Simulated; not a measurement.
W$_{3}$N$_{4}$ (Pm-3m), an elastic constant from a strain scan

Method: DFT PBEsol, scalar-relativistic, plane waves, PAW. The runs took a 420 eV cutoff, a Γ-centred 10×10×10 mesh and Gaussian smearing (0.15 eV). Spin–orbit coupling is left out, which can shift energies with elements as heavy as these. No spin polarisation. Energies are free energies at this smearing, counted from the undisturbed cell; pressure is positive in compression.

The undisturbed cell (relaxed at this level; with this scan's settings it stands at -0.2 GPa; it needn't be the usual structure):

```yaml
crystal:
  lattice:
    - [4.17987, 0.00000, 0.00000]
    - [0.00000, 4.17987, 0.00000]
    - [0.00000, 0.00000, 4.17987]
  atoms:
    - { symbol: W, position: [0.50000, 0.50000, 0.00000] }
    - { symbol: W, position: [0.00000, 0.50000, 0.50000] }
    - { symbol: W, position: [0.50000, 0.00000, 0.50000] }
    - { symbol: N, position: [0.50000, 0.50000, 0.50000] }
    - { symbol: N, position: [0.50000, 0.00000, 0.00000] }
    - { symbol: N, position: [0.00000, 0.50000, 0.00000] }
    - { symbol: N, position: [0.00000, 0.00000, 0.50000] }
```

The cell is strained by ε times the Voigt pattern (0, 0, 1, 0, 0, 0) (xx, yy, zz, yz, xz, xy; engineering shear) with fractional coordinates fixed. The cell holds 7 atoms in V0 = 73.03 Å³. The stress column is τ = (1/V0) dE/dε, got from the stress tensor σ (compression positive) at each point as −det(1 + εP) σ : P(1 + εP)⁻¹, with P the pattern as a tensor.

```
      ε  ΔE (meV/atom)  τ (GPa)
-0.0200         10.972  -17.937
-0.0150          5.966  -12.879
-0.0100          2.551   -8.192
-0.0050          0.594   -3.848
 0.0000          0.000    0.187
 0.0050          0.687    3.946
 0.0100          2.541    7.452
 0.0150          5.509   10.727
 0.0175          7.386   12.284
 0.0200              ?        ?
```

Problem. Which combination of elastic constants does this scan measure, and how large is it?

Solution. For small ε, τ = τ0 + Kε with K = pᵀCp, which for this pattern is C11 in the cubic axes. The parabola through τ at ε = -0.0050, 0 and 0.0050 has slope K = 779 GPa at zero. The energies per cell, E = NΔE, of the same two points give K = 2[E(ε₊)/ε₊ − E(ε₋)/ε₋]/[(ε₊ − ε₋)V0] = 787 GPa, in agreement.

Problem. Predict the withheld row at ε = 0.0200 from the harmonic law, and compare.

Solution. ΔE = V0(τ0 ε + Kε²/2)/N = 10.394 meV/atom and τ = 15.78 GPa. The calculation gives 9.505 meV/atom and 13.79 GPa: the energy lies 9 % below the harmonic value, as bonds soften when stretched.

In a metal these slopes depend on the k mesh and the smearing.

Cost: 10 runs of about 3.1 core-minutes in all, on Intel Xeon Processor @ 2.70GHz (shared hosts).